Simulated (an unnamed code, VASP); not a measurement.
## Two plane-wave programs on Cr

```
Cr
1.0
    -1.55731    1.55731    1.32659
     1.55731   -1.55731    1.32659
     1.55731    1.55731   -1.32659
Cr
1
Cartesian
  0.0000 0.0000 0.0000
```

Change from the starting cell: strain +0.080 along x and y, -0.080 along z, atoms carried along.

Alike in both runs: task single point; functional PBE; k mesh 24 × 24 × 24; occupations gaussian, width 0.15 eV; no spin polarisation.

|  | VASP | unnamed code |
| --- | --- | --- |
| version | VASP 6.6.1 | unnamed code |
| potentials or method | VASP PAW PBE potentials, release 64 (Cr_pv) | scalar-relativistic, plane waves, PAW |
| plane-wave cutoff (eV) | 520 | 420 |
| valence electrons in the cell | 12 | 14 |

```csv
,VASP,unnamed code,unnamed code less VASP
gap on the k mesh at the Fermi level (eV),none,none,-
pressure (GPa),-19.1,-18.8,+0.32
largest component of the traceless stress (GPa),21.54,21.82,+0.278
```

A gap of «none» marks a metal or a gap that the smearing closes. The two sets of potentials don't hold the same shells in valence.

Caveats: so large a pressure means that the cell lies far from this level's equilibrium, or that cutoff or potentials fall short (VASP); the run has no spin polarisation. Spin polarisation is off, so any magnetic state and its effect on volume and gap are missing.

How long it took:

|  | VASP | unnamed code |
| --- | --- | --- |
| wall time | not given | 6.7 s |
| run on | 1 core | 1 thread |
| processor | Intel Xeon Platinum 8559C (Emerald Rapids) | Arm Neoverse V2 |
| launch command | `mpirun -np 1 vasp_std > vasp.out` | `dft run input.yaml --threads 1 --pin off --max-ram 2560MiB --backend cpu --events-out ev --progress --plain --runs-dir out` |

Each run was timed once on a shared host, so it is rough. A run may also have computed things that aren't shown. The unnamed code was a development build.
